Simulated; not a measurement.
Space group C2/m (No. 12). a = 8.891 Å, b = 3.283 Å, c = 7.567 Å, α = 90.00°, β = 118.97°, γ = 90.00°
| atom | site | symmetry | x | y | z |
| --- | --- | --- | --- | --- | --- |
| Nb | 4i | m | 0.3404 | 0.5000 | 0.7996 |
| P | 4i | m | 0.0969 | 0.5000 | 0.8998 |
| P | 4i | m | 0.1339 | 0.0000 | 0.5260 |

Equation of state of this NbP2 structure (not necessarily the ground state), with shape and atoms relaxed at each volume where symmetry leaves them free. It has no gap at any of these volumes. Method: DFT PBE, scalar-relativistic, plane waves, PAW.

Plane waves to 420 eV, a k mesh through Γ of 12×12×6 on the computed 6-atom cell and Gaussian smearing (0.10 eV); no spin polarisation.

```json
{"V (Å³/atom)": "14.655", "E − E(largest V) (meV/atom)": "47.56", "P (GPa)": "17.32"}
{"V (Å³/atom)": "15.139", "E − E(largest V) (meV/atom)": "5.68", "P (GPa)": "10.64"}
{"V (Å³/atom)": "15.622", "E − E(largest V) (meV/atom)": "-17.54", "P (GPa)": "4.91"}
{"V (Å³/atom)": "16.105", "E − E(largest V) (meV/atom)": "-24.75", "P (GPa)": "0.00"}
{"V (Å³/atom)": "16.588", "E − E(largest V) (meV/atom)": "-18.24", "P (GPa)": "-4.21"}
{"V (Å³/atom)": "17.071", "E − E(largest V) (meV/atom)": "0.00", "P (GPa)": "-7.80"}
```

Problem. Fit a third-order Birch–Murnaghan equation to E(V).

Solution. V0 = 16.11 Å³/atom, B0 = 151 GPa, B0' = 4.1.

2 further runs of this set didn't finish or converge.

Wall time of the runs with 6 atoms in the input, where recorded: PBE cell relaxation, 3.3 min on one thread of Intel Xeon Platinum 8375C (Ice Lake); PBE fixed-volume relaxation (5 runs), 3.3 to 4.9 min each on one thread of Intel Xeon at 2.7 GHz. This isn't a like-for-like benchmark. The hosts were shared, so the times are rough. The program was a development build.
